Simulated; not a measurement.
Runs of the program on BaSi2. Symmetry: P-3m1, No. 164, trigonal system. Conventional cell: a = 4.062 Å, b = 4.062 Å, c = 5.409 Å, α = 90.00°, β = 90.00°, γ = 120.00°. Around Ba (site symmetry -3m) lie 6 Si at 3.33 Å. Si (site symmetry 3m) is surrounded by 3 Si at 2.45 Å. The cell is a database's computed one.

```tsv
task	level	cell	k mesh	smearing	gap on the mesh (eV)	pressure (GPa)	relaxed volume (Å³/atom)	largest force (eV/Å)
relaxation of cell and atoms	revPBE+D4	relaxed	8 × 8 × 5	fermi-dirac 0.05 eV	-	0.0	24.83	-
phonons	LDA	as given	6 × 6 × 4	fermi-dirac 0.05 eV	none	-	-	-
relaxation of cell and atoms	BLYP+D3(BJ)	relaxed	8 × 8 × 5	fermi-dirac 0.05 eV	-	0.0	(a)	-
single point	PBE	as given	8 × 8 × 5	gaussian 0.029 eV	none	-0.3	-	0.09
relaxation of cell and atoms	revPBE+D3(BJ)	relaxed	8 × 8 × 5	fermi-dirac 0.05 eV	none	0.0	24.35	-
single point	PBE	as given	8 × 8 × 5	gaussian 0.03 eV	none	-0.3	-	0.09
relaxation of cell and atoms	BLYP+D4	relaxed	8 × 8 × 5	fermi-dirac 0.05 eV	-	0.0	25.74	-
```

Alike in all rows: potentials or basis built-in PAW; no spin polarisation; cutoff (eV) 420.

Estimate the missing entries.

(a) 24.95.

Caveats: the PAW data sets come from PBE, with cores solved anew for the run's functional, which leaves a small shift of forces and pressure (some runs); the plane-wave basis is chosen anew once the cell has moved, so the energies of steps on either side of that aren't comparable (some runs); pairwise dispersion overbinds metals, which lowers pressure and volume (some runs).

A k mesh can miss the band edges, and the runs leave out spin-orbit coupling on Ba.

A gap of «none» marks a metal or a gap under the smearing width.

Wall times: PBE single point (2 runs, 3 atoms), 3.1 s each; revPBE+D4 cell relaxation (3 atoms), 13 s; BLYP+D4 cell relaxation (3 atoms), 13 s; BLYP+D3(BJ) cell relaxation (3 atoms), 14 s; revPBE+D3(BJ) cell relaxation (3 atoms), 16 s; LDA phonon run, 20 s. They ran on 2 threads of Arm Neoverse N1. The times give a sense of scale, and aren't a controlled comparison. The hosts were shared with other jobs. The program was a development build.
